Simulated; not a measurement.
A plane-wave DFT run (scalar-relativistic PAW potentials unless the input names others): input and command.

```yaml
crystal:
  lattice:
    - [0.0, 0.0, -3.8941645687]
    - [-3.3156086772, 0.0, 0.0]
    - [0.0, 11.4100010796, -1.1682493706]
  atoms:
    - { symbol: Sn, position: [0.2137575197, 0.0, 0.8668940608] }
    - { symbol: Sn, position: [0.3637575197, 0.0, 0.3668940608] }
    - { symbol: Sn, position: [0.9338939561, 0.5, 0.1331059392] }
    - { symbol: Sn, position: [0.7838939561, 0.5, 0.6331059392] }
    - { symbol: O, position: [0.2183697676, 0.0, 0.1926783149] }
    - { symbol: O, position: [0.0683697676, 0.0, 0.6926783149] }
    - { symbol: O, position: [0.5339767566, 0.5, 0.8073216851] }
    - { symbol: O, position: [0.6839767566, 0.5, 0.3073216851] }
basis:
  ecutwfc: 420
kpoints:
  mp_grid: { grid: [0, 8, 3] }
hamiltonian:
  xc: pbesol
scf:
  occupations: { method: gaussian, width: 0.05 }
  max_iter: 100
output:
  forces: true
  eigenvalues: true
  stress: true
```

```bash
dft run input.yaml --threads 2 --pin off --max-ram 5120MiB --backend cpu --events-out ev --progress --plain --runs-dir out
```

What is wrong with this input?

The program refuses it, because of a mesh with a zero (kpoints.mp_grid.grid: [7, 8, 3] → [0, 8, 3]). With the sound run's settings it is accepted.

Abridged log:
```
Error: invalid value for `kpoints.mp_grid.grid`: each dimension must be in 1..=255
```

Cost: 1 run of about 0.0065 core-minutes, on Intel Xeon Processor @ 2.50GHz (Skylake/Cascade Lake) (shared hosts).